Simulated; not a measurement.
# From the elastic tensor of NbN at 11 GPa (stress–strain coefficients) to moduli and sound speeds

Method: DFT PBEsol, scalar-relativistic, plane waves, PAW. Plane waves to 420 eV; Γ-centred k mesh 18×18×8; Fermi-Dirac smearing of 0.15 eV. No spin polarisation.

The structure is hexagonal, space group P6_3/mmc (No. 194). Conventional cell: a = 2.930 Å, b = 2.930 Å, c = 5.450 Å, α = 90.00°, β = 90.00°, γ = 120.00°. Nb (site symmetry -6m2) is surrounded by 6 N at 2.17 Å. N (site symmetry -3m) has 6 Nb at 2.17 Å as nearest neighbours.

In a metal, frequencies and elastic constants depend on the k mesh and the smearing, soft modes and shear constants most. Other phases may be more stable at this pressure.

Relaxed-ion constants (GPa, on the Cartesian axes of the calculation):
```
681.7 257.8 221.2   0.0   0.0   0.0
257.8 681.7 221.2   0.0   0.0   0.0
221.2 221.2 722.6   0.0   0.0   0.0
  0.0   0.0   0.0 236.5   0.0   0.0
  0.0   0.0   0.0   0.0 236.5   0.0
  0.0   0.0   0.0   0.0   0.0 212.0
```

Density 8.762 g/cm³; 4 atoms in 40.52 Å³.

The values that follow are for a polycrystal of randomly turned grains, by Hill's mean where one number stands.

With S = C⁻¹: B_V = (C11+C22+C33+2(C12+C13+C23))/9, G_V = (C11+C22+C33−C12−C13−C23+3(C44+C55+C66))/15, 1/B_R = S11+S22+S33+2(S12+S13+S23), 15/G_R = 4(S11+S22+S33−S12−S13−S23)+3(S44+S55+S66); Hill is their mean. Then v_l = √((B+4G/3)/ρ), v_t = √(G/ρ), v_m = [(2/v_t³+1/v_l³)/3]^(−1/3) and Θ = (ħ/k_B)·v_m·(6π²n/V)^(1/3) for n atoms in the volume V; E = 9BG/(3B+G), ν = (3B−2G)/(2(3B+G)) and A^U = 5G_V/G_R + B_V/B_R − 6.

* Bulk modulus, Voigt / Reuss / Hill: 387.4 / 387.4 / 387.4 GPa
* Shear modulus, Voigt / Reuss / Hill: 229.4 / 228.4 / 228.9 GPa
* Young's modulus: 574 GPa
* Poisson ratio: 0.253
* Pugh ratio B/G: 1.69
* Universal anisotropy index: 0.02
* Longitudinal and transverse sound speeds: 8891 and 5111 m/s
* Debye temperature from the mean sound speed: 781 K

This form isn't the usual stable structure of the compound at low pressure.

Cost: 1 run of about 2.6 core-minutes, on AMD EPYC 9R45 (Zen 5) (shared hosts).